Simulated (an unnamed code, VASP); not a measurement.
## One calculation of TaS, two programs

```
CELL_PARAMETERS angstrom
3.25887 0.00000 0.00000
-1.62943 2.82226 0.00000
0.00000 0.00000 3.31034
ATOMIC_POSITIONS crystal
Ta 0.66667 0.33333 0.00000
S 0.00000 0.00000 0.50000
```

Change from the starting cell: volume scaled by 0.98.

Alike in both runs: task single point; functional PBE; k mesh 9 × 9 × 8; occupations fermi-dirac, width 0.05 eV; no spin polarisation.

|  | VASP | unnamed code |
| --- | --- | --- |
| version | VASP 6.6.1 | unnamed code |
| potentials or method | VASP PAW PBE potentials, release 64 (Ta_pv, S) | unnamed-code PAW |
| plane-wave cutoff (eV) | 520 | 420 |
| valence electrons in the cell | 17 | 19 |

The unnamed code gave:

| Property | Result |
| --- | --- |
| gap on the k mesh at the Fermi level (eV) | none |
| pressure (GPa) | 3.8 |
| largest component of the traceless stress (GPa) | 0.80 |

Question: What did VASP give for the same quantities?

Answer: gap on the k mesh at the Fermi level (eV): none; pressure (GPa): 4.0; largest component of the traceless stress (GPa): 0.90.

A gap of «none» marks a metal or a gap that the smearing closes. The two sets of potentials don't hold the same shells in valence.

The runs have no spin-orbit coupling, so splittings on Ta are missing.

Run times:

- unnamed code: 1.4 s of wall time on 2 threads of an Arm Neoverse V1, started by `dft run input.yaml --threads 2 --pin off --max-ram 5120MiB --backend cpu --events-out ev --progress --plain --runs-dir out`.

Each time is that of a single run on a host shared with other jobs, which can slow it. A run may also have computed things that aren't shown. The unnamed code was a development build.
